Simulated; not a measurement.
BiO:

```
Bi O
1.0
     1.99990    1.15464    3.12233
    -1.99990    1.15464    3.12233
     0.00000   -2.30928    3.12233
Bi O
1 1
Direct
  0.00727 0.00727 0.00727
  0.26773 0.26773 0.26773
```

The cell comes from a database or a generator and needn't be the stable form of this composition.

- Program: an electronic-structure code
- Task: relaxation of cell and atoms
- Functional: HF
- Potentials or basis: built-in PAW
- Cutoff: 420 eV (not typed: the program's choice for these potentials)
- k mesh: 4 × 4 × 4
- Occupations: fermi-dirac, width 0.05 eV
- Spin: no spin polarisation

At the start: volume 21.63 Å³/atom.

Q: Where does the relaxation end?

A: It ends after 19 steps and the volume is 24.09 Å³/atom (+11.4 %); space group R3m (No. 160, to 0.05 Å).

The path:
```tsv
step	energy change (eV)	largest force (eV/Å)	volume (Å³)
1	0.0000	0.0002	43.26
2	-0.0023	0.0241	42.23
3	-0.0044	0.0289	42.75
4	-0.0047	0.0370	42.81
5	-0.0060	0.0624	42.86
6	-0.0162	0.1266	42.93
7	-0.0558	0.1368	43.25
8	-0.0692	0.1493	44.09
9	-0.0871	0.1583	46.28
10	-0.4035	0.4063	46.13
11	-0.4384	0.0210	46.28
12	-0.4384	0.0020	46.47
13	-0.4389	0.0001	46.58
14	-0.4523	0.0004	46.58
15	-0.4558	0.0030	47.37
16	-0.4564	0.0014	48.01
17	-0.4577	0.0015	48.01
18	-0.4577	0.0002	48.18
19	-0.4578	0.0002	48.18
```

Final structure:
```
CELL_PARAMETERS angstrom
1.96402 1.13393 3.60535
-1.96402 1.13393 3.60535
0.00000 -2.26786 3.60535
ATOMIC_POSITIONS crystal
Bi 0.97305 0.97305 0.97305
O 0.30195 0.30195 0.30195
```

Caveat: the k mesh is coarse (spacing up to 0.48 Å⁻¹), so the values aren't converged, least of all with exact exchange; the plane-wave basis is chosen anew once the cell has moved, so the energies of steps on either side of that aren't comparable; an odd number of electrons without spin polarisation forces a metal; a magnetic or distorted state may lie lower; the PAW data sets come from PBE, with cores solved anew for the run's functional, which leaves a small shift of forces and pressure.

The HF cell relaxation behind this (2 atoms in its input) needed 2.9 min (wall time) on one NVIDIA H100 GPU, with 2 threads of AMD EPYC 7R13 (Zen 3). The host was shared, and the program was a development build.
